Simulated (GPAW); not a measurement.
Here is a GPAW 26.7.0 calculation.

File run.py:

```python
from ase import Atoms
from ase.dft.bandgap import bandgap
from ase.io import write
from ase.units import GPa
from gpaw import GPAW, PW

atoms = Atoms(['Ta', 'Se', 'Se'],
              cell=[[3.5098476785, 0.0, 0.0],
                    [-1.7549238393, 3.039617253, 0.0],
                    [0.0, 0.0, 6.59959885]],
              scaled_positions=[[0.0, 0.0, 0.0],
                                [0.3333333333, 0.6666666667, 0.24660727],
                                [0.6666666667, 0.3333333333, 0.75339273]],
              pbc=True)

calc = GPAW(mode=PW(450),
            xc='PBE',
            kpts={'size': (7, 7, 4), 'gamma': True},
            occupations={'name': 'fermi-dirac', 'width': 0.05},
            nbands=25,
            maxiter=120,
            txt='gpaw.txt')
atoms.calc = calc
energy = atoms.get_potential_energy()
forces = atoms.get_forces()
stress = atoms.get_stress()
calc.write('gs.gpw')
write('result.traj', atoms)
print(f'Energy: {energy:.6f} eV')
print('Forces (eV/A):')
print(forces.round(4))
print('Stress (GPa):', (stress / GPa).round(3))
print('Fermi level:', round(calc.get_fermi_level(), 4), 'eV')
print(f'Gap: {bandgap(calc)[0]:.4f} eV, direct: {bandgap(calc, direct=True)[0]:.4f} eV')
```

Potentials or basis: GPAW PAW data sets (gpaw-data 1.2.1), pw.

The run is started by

```bash
$ OMP_NUM_THREADS=1 python run.py
```

Q: Estimate the largest force.

A: 0.330 eV/Å.

Q: Estimate the band gap on the k mesh.

A: None (metal or under the smearing width).

Stress tensor (GPa, compression positive):
```
0.75 0.00 0.00
0.00 0.75 0.00
0.00 0.00 2.45
```

Caveat: the cutoff is short for stress and forces, so pressures can be off by a GPa or more; this functional lacks dispersion, which binds the layers, so the pressure and a relaxed spacing across them are unreliable. Spin-orbit coupling is left out, which matters for the levels of Ta.

A run of the PBE single point behind this (3 atoms in its input) needed 18 s of wall time on one thread of Arm Neoverse V2. The host was shared, so the time is rough.
